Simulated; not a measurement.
Runs of the program on Bi2Pd (Urvantsevite). It takes space group I4/mmm (No. 139, tetragonal). The conventional cell has a = 3.362 Å, b = 3.362 Å, c = 12.983 Å, α = 90.00°, β = 90.00°, γ = 90.00°. Around Bi (site symmetry 4mm) lie 4 Pd at 2.97 Å and 4 Bi at 3.36 Å. Pd (site symmetry 4/mmm) is surrounded by 8 Bi at 2.97 Å and 4 Pd at 3.36 Å.

```tsv
task	level	spin	cell	k mesh	points for each segment of the path	gap on the mesh (eV)	pressure (GPa)	largest force (eV/Å)
band structure	LDA	SOC, no magnetisation	as given	8 × 8 × 8	14	none	(a)	0.40
band structure	BLYP	off	as given	11 × 11 × 11	14	none	(c)	(b)
band structure	PBEsol	SOC, no magnetisation	as given	8 × 8 × 8	14	none	-0.5	0.24
relaxation of cell and atoms	revPBE	off	relaxed	11 × 11 × 11	-	-	0.0	-
band structure	revPBE	off	as given	11 × 11 × 11	14	none	4.6	0.18
```

Alike in all rows: potentials or basis built-in PAW; cutoff (eV) 420; smearing fermi-dirac 0.05 eV.

Problem. Fill in the values left out.

Solution. (a) -2.7; (b) 0.27; (c) 8.7.

Caveats: the PAW data sets come from PBE, with cores solved anew for the run's functional, which leaves a small shift of forces and pressure; spin-orbit coupling is left out, which moves the levels of the heavy elements (some runs); the plane-wave basis is chosen anew once the cell has moved, so the energies of steps on either side of that aren't comparable (some runs).

A k mesh can miss the band edges, and rows without SOC leave out spin-orbit coupling on Bi, Pd.

A gap of «none» marks a metal or a gap under the smearing width.

Wall time of the runs with 3 atoms in the input: BLYP band structure, 9.7 s; revPBE band structure, 12 s; revPBE cell relaxation, 30 s; PBEsol band structure with spin-orbit coupling, 93 s; LDA band structure with spin-orbit coupling, 1.7 min. They ran on 2 threads of Arm Neoverse V2. Each time covers all that its run computed. The hosts were shared with other jobs. The program was a development build.
